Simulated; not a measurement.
## A family in space group P4/nmm

Theory: DFT, PBE, all-electron LAPW, scalar-relativistic.

All cells have space group P4/nmm and are held fixed (conventional cell and sites). Prototypes and MP cells are computed structures that needn't be known or stable phases of these compounds. Gaps are the smallest over the k mesh and a high-symmetry path; Bader charges come from PAW runs of the same cells. Semilocal functionals give too small gaps and can close them; gaps under 0.4 eV may also close off the mesh. Rows with a moment start ferromagnetic; other orders may lie lower, and can open a gap.

Spin–orbit coupling is left out, though it moves levels of the heavy atoms by tenths of an eV or more.

Semilocal functionals without a Hubbard term describe localised f shells poorly; where the shell is localised, the real material differs.

PbIF: a = 4.24 Å, b = 4.24 Å, c = 8.80 Å; Pb 2c (0.500 0.000 0.164), I 2c (0.500 0.000 0.663), F 2a (0.000 0.000 0.000); 5×5×3 mesh, smearing 0.02 eV, COD 2200401, measured
PbClF: a = 4.11 Å, b = 4.11 Å, c = 7.23 Å; Pb 2c (0.500 0.000 0.206), Cl 2c (0.500 0.000 0.648), F 2a (0.000 0.000 0.000); 5×5×3 mesh, smearing 0.01 eV, COD 1536802, reported
PbBrF: a = 4.18 Å, b = 4.18 Å, c = 7.59 Å; Pb 2c (0.000 0.500 0.195), Br 2c (0.000 0.500 0.650), F 2a (0.500 0.500 0.000); 6×6×4 mesh, smearing 0.02 eV, COD 1010469, reported, may be off
GdSF: a = 3.83 Å, b = 3.83 Å, c = 6.85 Å; Gd 2c (0.500 0.000 0.230), S 2c (0.500 0.000 0.645), F 2a (0.000 0.000 0.000); 7×7×4 mesh, smearing 0.05 eV, COD 1525880, reported

| compound | P (GPa) | gap (eV) | cell moment (μB) | Bader charges (e) |
| --- | --- | --- | --- | --- |
| PbIF | 1.9 | 1.77 | unpolarised run | Pb +1.31, I -0.52, F -0.78 |
| PbClF | 2.4 | 3.46 | unpolarised run | Pb +1.46, Cl -0.68, F -0.77 |
| GdSF | 2.1 | 1.09 | 14.0 | Gd +2.00, S -1.19, F -0.81 |

(1) Predict the row of PbBrF (no spin polarisation).

## Answers

(1) P (GPa): 2.3, gap (eV): 2.60, Bader charges (e): Pb +1.39, Br -0.61, F -0.78.

Time and hardware: 8 timed runs behind this (inputs of 6 atoms) needed 18 s to 3.1 min of wall time each (median 37 s), on 2 threads (processor not recorded). The program was a development build.
